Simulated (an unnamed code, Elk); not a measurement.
Band table of LiPb

```xyz
2
Lattice="2.4935 1.4396 2.0627 -2.4935 1.4396 2.0627 0.0000 -2.8792 2.0627" Properties=species:S:1:pos:R:3 pbc="T T T"
Li    0.0000    0.0000    3.0940
Pb    0.0000    0.0000    0.0000
```

Atom numbers follow the list: Li1, Pb2.

The cell is COD entry 1523130, as deposited and not checked against the literature; nothing was relaxed.

No spin–orbit coupling, which matters for the heavy atoms here.

Level of theory: Elk 11.2.3 with local patches, DFT, PBE, all-electron APW+lo, Dirac cores, scalar-relativistic bands.

Numerical set-up: a Γ-centred 9×9×9 k mesh, Fermi–Dirac smearing of 0.0544 eV, R·Kmax = 8 on the mean sphere radius, lmax = 10, no spin polarisation; the unnamed code's LAPW agrees with Elk's plain run of this crystal in finding no gap (where the two part, Elk's levels and gaps are left out).

Path points, in fractions of the reciprocal vectors: Γ (0.000, 0.000, 0.000), T (0.500, 0.500, 0.500), H2 (0.509, 0.491, 0.500), H0 (0.500, -0.491, 0.491), L (0.500, 0.000, 0.000), S0 (0.496, -0.496, 0.000), S2 (0.504, 0.000, 0.496), F (0.500, 0.000, 0.500). Levels in eV from the Fermi level; bands 2 to 16, counted from the lowest band of the run. The gap is zero.

```
# k(1/Å) point b2 b3 b4 b5 b6 b7 b8 b9 b10 b11 b12 b13 b14 b15 b16
0.000 Γ -16.91 -16.91 -16.67 -16.67 -16.67 -10.55 2.18 2.18 2.27 5.33 6.38 6.38 12.51 12.75 12.75
0.218 - -16.89 -16.89 -16.68 -16.68 -16.68 -10.40 1.70 1.70 1.80 6.06 7.17 7.17 11.50 11.90 11.90
0.435 - -16.85 -16.85 -16.70 -16.70 -16.70 -9.95 0.82 0.82 0.94 7.47 8.92 8.92 9.81 9.81 9.92
0.653 - -16.77 -16.77 -16.73 -16.73 -16.73 -9.22 0.05 0.05 0.13 7.49 7.49 7.56 9.86 11.36 11.36
0.870 - -16.77 -16.77 -16.77 -16.69 -16.69 -8.26 -0.51 -0.44 -0.44 5.55 5.55 6.37 9.23 14.08 14.08
1.088 - -16.80 -16.80 -16.80 -16.61 -16.61 -7.16 -0.89 -0.66 -0.66 3.98 3.98 4.97 7.37 17.14 17.14
1.305 - -16.83 -16.83 -16.83 -16.56 -16.56 -6.21 -0.89 -0.66 -0.66 2.89 2.89 3.27 6.40 20.20 20.28
1.523 T -16.84 -16.84 -16.84 -16.54 -16.54 -5.82 -0.71 -0.61 -0.61 2.37 2.47 2.47 6.15 21.57 21.73
1.545 H2 -16.84 -16.84 -16.84 -16.54 -16.54 -5.82 -0.72 -0.61 -0.61 2.38 2.48 2.48 6.15 21.56 21.72
1.763 - -16.84 -16.82 -16.82 -16.58 -16.54 -6.19 -1.26 -1.19 0.25 2.39 3.37 3.43 6.44 20.05 20.31
1.981 - -16.84 -16.78 -16.78 -16.67 -16.54 -6.79 -2.08 -2.01 2.24 2.29 5.19 5.26 7.13 16.66 17.00
2.199 - -16.84 -16.76 -16.75 -16.75 -16.55 -7.21 -2.65 -2.58 2.21 4.71 7.34 7.42 7.98 13.08 13.81
2.416 - -16.85 -16.80 -16.73 -16.73 -16.55 -7.36 -2.84 -2.78 2.18 6.36 8.36 8.96 8.99 11.07 11.90
2.634 - -16.84 -16.76 -16.75 -16.75 -16.55 -7.21 -2.65 -2.58 2.21 4.71 7.34 7.42 7.98 13.08 13.81
2.852 - -16.84 -16.78 -16.78 -16.67 -16.54 -6.79 -2.08 -2.01 2.24 2.29 5.19 5.26 7.13 16.66 17.00
3.070 - -16.84 -16.82 -16.82 -16.58 -16.54 -6.19 -1.26 -1.19 0.25 2.39 3.37 3.43 6.44 20.05 20.31
3.288 H0 -16.84 -16.84 -16.84 -16.54 -16.54 -5.82 -0.72 -0.61 -0.61 2.38 2.48 2.48 6.15 21.56 21.72
3.495 - -16.83 -16.83 -16.82 -16.57 -16.55 -6.21 -1.23 -0.63 -0.42 2.57 3.16 3.46 6.45 20.31 20.33
3.701 - -16.81 -16.81 -16.78 -16.64 -16.58 -6.99 -2.12 -0.35 0.23 3.01 4.21 5.53 7.35 17.48 17.66
3.907 - -16.79 -16.79 -16.74 -16.73 -16.62 -7.82 -2.93 0.39 1.24 3.74 5.15 8.07 8.79 14.30 14.73
4.114 - -16.82 -16.77 -16.77 -16.70 -16.65 -8.48 -3.53 1.55 2.52 4.75 5.98 9.52 10.02 12.08 12.32
4.320 - -16.88 -16.75 -16.75 -16.69 -16.67 -8.90 -3.90 3.09 3.85 6.04 6.77 7.58 9.81 9.96 10.27
4.527 L -16.90 -16.75 -16.74 -16.70 -16.66 -9.04 -4.03 4.51 4.56 5.85 7.20 7.25 8.26 9.30 9.60
4.748 - -16.90 -16.74 -16.73 -16.73 -16.66 -9.37 -3.29 3.90 3.96 5.80 7.62 8.12 8.16 9.92 10.30
4.970 - -16.91 -16.80 -16.71 -16.71 -16.67 -9.96 -1.53 3.01 3.07 5.70 6.93 9.92 9.93 10.51 11.71
5.192 - -16.91 -16.88 -16.68 -16.68 -16.67 -10.40 0.69 2.39 2.46 5.58 6.52 7.99 11.72 11.82 12.14
5.414 Γ -16.91 -16.91 -16.67 -16.67 -16.67 -10.55 2.18 2.18 2.27 5.33 6.38 6.38 12.51 12.75 12.75
5.622 - -16.90 -16.89 -16.68 -16.67 -16.67 -10.42 1.48 1.49 2.40 5.77 6.98 7.40 11.69 11.93 12.33
5.830 - -16.88 -16.83 -16.71 -16.69 -16.68 -10.01 0.17 0.30 2.96 6.07 8.74 9.33 9.53 10.67 11.46
6.038 - -16.85 -16.75 -16.74 -16.70 -16.70 -9.37 -1.05 -0.79 3.83 5.69 7.57 9.48 10.47 11.04 12.16
6.246 - -16.82 -16.80 -16.72 -16.72 -16.65 -8.56 -2.01 -1.70 4.03 4.93 7.77 8.60 9.66 12.29 12.75
6.454 - -16.83 -16.80 -16.73 -16.73 -16.57 -7.76 -2.62 -2.43 2.69 5.95 8.24 8.47 9.15 11.72 12.10
6.663 S0 -16.85 -16.80 -16.73 -16.73 -16.55 -7.36 -2.84 -2.78 2.18 6.36 8.36 8.96 8.99 11.07 11.90
6.869 - -16.84 -16.78 -16.74 -16.74 -16.56 -7.50 -2.84 -2.31 2.44 5.18 7.59 8.43 8.73 11.88 13.03
7.075 - -16.82 -16.76 -16.75 -16.74 -16.59 -7.70 -2.89 -1.06 2.98 3.10 6.06 8.10 8.73 13.03 14.33
7.282 - -16.79 -16.79 -16.74 -16.73 -16.61 -7.79 -2.91 0.36 1.21 3.71 5.12 8.00 8.75 14.38 14.80
7.488 - -16.82 -16.76 -16.75 -16.74 -16.59 -7.70 -2.89 -1.06 2.98 3.10 6.06 8.10 8.73 13.03 14.33
7.695 - -16.84 -16.78 -16.74 -16.74 -16.56 -7.50 -2.84 -2.31 2.44 5.18 7.59 8.43 8.73 11.88 13.03
7.901 S2 -16.85 -16.80 -16.73 -16.73 -16.55 -7.36 -2.84 -2.78 2.18 6.36 8.36 8.96 8.99 11.07 11.90
7.912 F -16.85 -16.80 -16.73 -16.73 -16.55 -7.36 -2.84 -2.78 2.18 6.37 8.37 8.96 8.99 11.06 11.90
```

Wall times with 2 atoms in the input: unnamed code, 17 s, on one thread (processor not recorded). The unnamed code was a development build.
